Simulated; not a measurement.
# Ge with Sn: from mixing energies to a miscibility estimate

All numbers below come from an electronic-structure code, DFT PBEsol, scalar-relativistic, plane waves, PAW. Settings: 420 eV cutoff, 8×6×6 k-mesh, Gaussian smearing of 0.10 eV, no spin polarisation.

The relaxed crystal:

```yaml
crystal:
  lattice:
    - [1.99848, 3.46148, 0.00000]
    - [0.00000, 0.00000, 6.59637]
    - [5.99545, -3.46148, 0.00000]
  atoms:
    - { symbol: Ge, position: [0.50000, 0.06291, 0.16667] }
    - { symbol: Ge, position: [0.00000, 0.06291, 0.66667] }
    - { symbol: Ge, position: [0.50000, 0.56291, 0.83333] }
    - { symbol: Ge, position: [0.00000, 0.56291, 0.33333] }
    - { symbol: Ge, position: [0.50000, 0.43709, 0.16667] }
    - { symbol: Ge, position: [0.00000, 0.43709, 0.66667] }
    - { symbol: Ge, position: [0.50000, 0.93709, 0.83333] }
    - { symbol: Ge, position: [0.00000, 0.93709, 0.33333] }
```

Sn takes some of the 8 Ge sites (atoms counted from 1 above); cell and atoms relax within the symmetry of each ordered start. Mixing energies are taken at zero smearing, per mixed site, over the two end members in this structure (P6_3/mmc (194); 22.82 and 34.89 Å³/atom), which needn't be the usual structure of either.

The lowest cell of each fraction:

| x(Sn) | sites with Sn | ΔH (meV/site) |
| --- | --- | --- |
| 0.250 | 3 5 | 49.3 |
| 0.500 | 1 3 5 6 | 57.9 |
| 0.750 | 1 2 3 4 5 7 | 27.7 |
| 0.875 | 1 2 4 5 6 7 8 | 20.1 |

Q: Read these as a regular solution, ΔH = Ω x(1 − x). What Ω does each fraction give, and does one Ω describe them?

A:
```tsv
x(Sn)	x(1 − x)	Ω (meV)	ideal entropy (k_B/site)
0.250	0.1875	263	0.562
0.500	0.2500	232	0.693
0.750	0.1875	148	0.562
0.875	0.1094	184	0.377
```

A least-squares fit gives Ω = 215 meV. The values spread by 115 meV, so the parabola is a rough summary: ordered cells differ in their arrangement as well as their fraction, and the curve can be lopsided.

Q: What does that say about mixing at finite temperature?

A: Ω > 0 means a miscibility gap at low temperature. With ideal entropy the free energy Ωx(1 − x) + k_BT[x ln x + (1 − x) ln(1 − x)] loses its double well at T_c = Ω/2k_B = 1250 K. At 1000 K the spinodal, x(1 − x) = k_BT/2Ω, lies at x = 0.28 and 0.72. The end members differ by 15.2 % in mean lattice spacing, so strain energy is a likely large part of Ω. The estimate takes small ordered cells for a random alloy and leaves out vibrations, short-range order, melting and other structures, so it gives a scale, not a phase diagram.

2 further runs of this set didn't finish or converge.

Cost: 6 runs of about 33 core-minutes in all, on Intel Xeon 6975P-C (Granite Rapids) (shared hosts).